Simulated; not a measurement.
Relaxed structure of CHF3 on the (111) surface of TiC, one molecule per 31.9 Å² (the molecule's atoms stand last):

```
CELL_PARAMETERS angstrom
6.06863 0.00000 0.00000
-3.03432 5.25559 0.00000
0.00000 0.00000 26.09257
ATOMIC_POSITIONS crystal
C 0.16667 0.33333 0.30660
C 0.16667 0.83333 0.30660
C 0.66667 0.33333 0.30660
C 0.66667 0.83333 0.30660
Ti 0.33333 0.16667 0.35408
Ti 0.33333 0.66667 0.35408
Ti 0.83333 0.16667 0.35408
Ti 0.83333 0.66667 0.35408
C 0.50000 0.50000 0.40155
C 0.50000 0.00000 0.40155
C 0.00000 0.50000 0.40155
C 0.00000 0.00000 0.40155
Ti 0.66758 0.33376 0.44831
Ti 0.66672 0.83342 0.44817
Ti 0.16622 0.33377 0.44831
Ti 0.16619 0.83234 0.44855
C 0.83386 0.66644 0.50068
C 0.83345 0.16676 0.49911
C 0.33257 0.66638 0.50080
C 0.33324 0.16646 0.49887
Ti 0.99770 0.49566 0.54225
Ti 0.00054 0.00309 0.53928
Ti 0.49871 0.49697 0.53971
Ti 0.50275 0.00336 0.53933
F 0.03588 0.56466 0.63387
C 0.94832 0.37906 0.67254
F 0.79289 0.41974 0.70227
F 0.15214 0.41875 0.69952
H 0.85127 0.19070 0.65404
```

Method: DFT PBE+D3(BJ), scalar-relativistic, plane waves, PAW. Plane waves to 420 eV, a k mesh through Γ of 4×4×1 on the computed 29-atom cell and Gaussian smearing (0.10 eV); no spin polarisation. A dipole correction removes the field between periodic images along c.

The slab and the molecular layer are also computed alone at these places.

(1) How does the adsorption energy per molecule split into interaction and deformation?

(2) How much charge moves across the plane at z = 15.34 Å, midway between slab and molecule?

(3) How does the density difference (whole less rigid parts, positive where electrons gather), summed over the plane, run along c?

Spin polarisation was left out, and a magnetic state may lie lower.

## Answers

(1) E_ads = -0.236 eV: interaction of the rigid parts -0.279 eV, deformation of the slab +0.029 eV, deformation of the molecule with its lateral interactions +0.014 eV.

(2) About 0.03 electrons a cell move down to the slab; half the integral of |Δρ| is 0.30 e.

(3)
```tsv
z (Å)	Δρ (e/Å)
6.09	0.000
6.23	0.000
6.52	0.000
6.67	0.000
6.96	0.001
7.10	0.001
7.39	0.001
7.54	0.001
7.83	-0.003
7.97	-0.005
8.26	-0.003
8.41	-0.001
8.70	0.002
8.84	0.002
8.99	0.003
9.28	0.001
9.42	-0.001
9.71	-0.002
9.86	-0.001
10.15	0.001
10.29	0.001
10.58	0.000
10.73	-0.001
11.02	0.000
11.16	0.000
11.45	0.001
11.60	0.002
11.89	-0.001
12.03	-0.001
12.18	0.000
12.47	0.001
12.61	0.001
12.90	0.002
13.05	0.000
13.34	-0.009
13.48	-0.008
13.77	0.002
13.92	0.005
14.21	0.020
14.35	0.032
14.64	0.038
14.79	0.031
14.93	0.022
15.22	0.024
15.37	0.032
15.66	0.055
15.80	0.060
16.09	0.023
16.24	-0.022
16.53	-0.009
16.67	-0.008
16.96	-0.065
17.11	-0.069
17.40	-0.036
17.54	-0.017
17.83	-0.011
17.97	-0.017
18.12	-0.017
18.41	-0.006
18.55	-0.011
18.84	-0.010
18.99	-0.008
19.28	-0.004
19.42	-0.003
19.71	-0.001
19.86	-0.001
20.15	0.000
20.29	0.000
20.58	0.000
20.73	0.000
```

Wall times, where recorded: PBE+D3(BJ) cell relaxation (2 atoms), 3.3 s; PBE+D3(BJ) single point (3 runs, 5 to 29 atoms), 1.5 to 14 s each; PBE+D3(BJ) relaxation (4 runs, 5 to 29 atoms), 15 s to 9.4 min each. They ran on 4 threads of various AMD EPYC, Arm Neoverse and Intel Xeon processors. Launch command of the longest: `dft run input.yaml --threads 4 --pin off --max-ram 10240MiB --backend cpu --events-out ev --progress --plain --runs-dir out`. The times give a sense of scale, and aren't a controlled comparison. The hosts were shared with other jobs. The program was a development build.
